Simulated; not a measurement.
Geometry optimisation: input, command and trajectory.

```yaml
crystal:
  lattice:
    - [4.1969887889, 0.0, 0.0]
    - [-2.0984943944, 3.6346989106, 0.0]
    - [0.0, 0.0, 5.6175222714]
  atoms:
    - { symbol: Sb, position: [0.3333333333, 0.6666666667, 0.25] }
    - { symbol: Sb, position: [0.6666666667, 0.3333333333, 0.75] }
    - { symbol: Pt, position: [0.0, 0.0, 0.0] }
    - { symbol: Pt, position: [0.0, 0.0, 0.5] }
basis:
  ecutwfc: 420
kpoints:
  mp_grid: { grid: [12, 12, 8] }
hamiltonian:
  xc: pbe
scf:
  occupations: { method: gaussian, width: 0.1 }
output:
  forces: true
  stress: true
  eigenvalues: true
  write_density: true
  write_potential: true
  elf: true
  volumetric_format: npy
relax:
  adjacent_minimum: "off"
  f_tol: 0.005
  max_steps: 80
  cell: { stress_tol: 0.05 }
```

```bash
dft run input.yaml --threads 1 --pin off --max-ram 2560MiB --backend cpu --events-out ev --progress --plain --runs-dir out
```

These are results of DFT PBE, scalar-relativistic, plane waves, PAW, not measurements.

Of 5 frames 4 are shown, positions in Å and forces in eV/Å; the SCF threshold varies from step to step. Steps run on the plane waves of an earlier cell, with a Pulay correction in the pressure. The basis is chosen afresh for the last frame, the zero of the energies, and at times for earlier ones too; energy and pressure step there, also at an unchanged geometry.

```xyz
4
Lattice="4.1970 0.0000 0.0000 -2.0985 3.6347 0.0000 0.0000 0.0000 5.6175" Properties=species:S:1:pos:R:3:forces:R:3 pbc="T T T" step=1 free_energy_over_end_meV_per_atom=2.02 pressure_GPa=0.11
Sb    0.0000    2.4231    1.4044    0.0000    0.0000    0.0000
Sb    2.0985    1.2116    4.2131    0.0000    0.0000    0.0000
Pt    0.0000    0.0000    0.0000    0.0000    0.0000    0.0000
Pt    0.0000    0.0000    2.8088    0.0000    0.0000    0.0000
4
Lattice="4.2470 0.0000 0.0000 -2.1235 3.6780 0.0000 0.0000 0.0000 5.5066" Properties=species:S:1:pos:R:3:forces:R:3 pbc="T T T" step=2 free_energy_over_end_meV_per_atom=0.81 pressure_GPa=-0.04
Sb    0.0000    2.4520    1.3766    0.0000    0.0000    0.0000
Sb    2.1235    1.2260    4.1299    0.0000    0.0000    0.0000
Pt    0.0000    0.0000    0.0000    0.0000    0.0000    0.0000
Pt    0.0000    0.0000    2.7533    0.0000    0.0000    0.0000
4
Lattice="4.2269 0.0000 0.0000 -2.1135 3.6606 0.0000 0.0000 0.0000 5.5531" Properties=species:S:1:pos:R:3:forces:R:3 pbc="T T T" step=3 free_energy_over_end_meV_per_atom=0.02 pressure_GPa=-0.07
Sb    0.0000    2.4404    1.3883    0.0000    0.0000    0.0000
Sb    2.1135    1.2202    4.1649    0.0000    0.0000    0.0000
Pt    0.0000    0.0000    0.0000    0.0000    0.0000    0.0000
Pt    0.0000    0.0000    2.7766    0.0000    0.0000    0.0000
4
Lattice="4.2275 0.0000 0.0000 -2.1137 3.6611 0.0000 0.0000 0.0000 5.5473" Properties=species:S:1:pos:R:3:forces:R:3 pbc="T T T" step=5 free_energy_over_end_meV_per_atom=0.00 pressure_GPa=0.04
Sb    0.0000    2.4407    1.3868    0.0000    0.0000    0.0000
Sb    2.1137    1.2204    4.1605    0.0000    0.0000    0.0000
Pt    0.0000    0.0000    0.0000    0.0000    0.0000    0.0000
Pt    0.0000    0.0000    2.7737    0.0000    0.0000    0.0000
```

It took 61 s on 1 thread of Intel(R) Xeon(R) Platinum 8488C (Sapphire Rapids), with other jobs on the host, peak memory 0.64 GiB.

Spin–orbit coupling is left out, which can shift energies with elements as heavy as these.